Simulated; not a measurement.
The system is NbCo2.

```xyz
6
Lattice="0.0000 3.3870 3.3870 3.3870 0.0000 3.3870 3.3870 3.3870 0.0000" Properties=species:S:1:pos:R:3 pbc="T T T"
Nb    5.0805    5.0805    5.0805
Nb    3.3870    3.3870    3.3870
Co    2.5402    0.8468    2.5402
Co    2.5402    2.5402    0.8468
Co    0.8468    2.5402    2.5402
Co    0.8468    0.8468    0.8468
```

Base run:

| Quantity | Value |
| --- | --- |
| Program | unnamed code |
| Functional | r2SCAN |
| Potentials or basis | all-electron LAPW, scalar-relativistic |
| Cutoff | 312 eV |
| Density cutoff | 1249 eV |
| Basis error allowed | 0.002 eV/atom |
| k mesh | 7 × 7 × 7 |
| Occupations | fermi-dirac, width 0.05 eV |
| Spin | collinear spin, ferromagnetic start |
| Starting moments | [0.0, 0.0, 2.0, 2.0, 2.0, 2.0] μB |

Its results: pressure 0.5 GPa; net moment 6.62 μB per cell; site moments Nb +0.26; Co +1.58 μB.

**Question.** The run is repeated on the same cell with these changes: functional from r2SCAN to PBEsol. What comes out?

**Answer.** Pressure -12.9 GPa; net moment 0.97 μB per cell; site moments Nb -0.03; Co +0.27 μB.

Not every run made on this cell is shown here.

Wall-clock times with 6 atoms in the input: PBEsol band structure, 56 s; r2SCAN band structure, 94 s. They ran on 4 threads of Arm Neoverse V1. The times give a sense of scale, and aren't a controlled comparison. The hosts were shared, and the program was a development build.
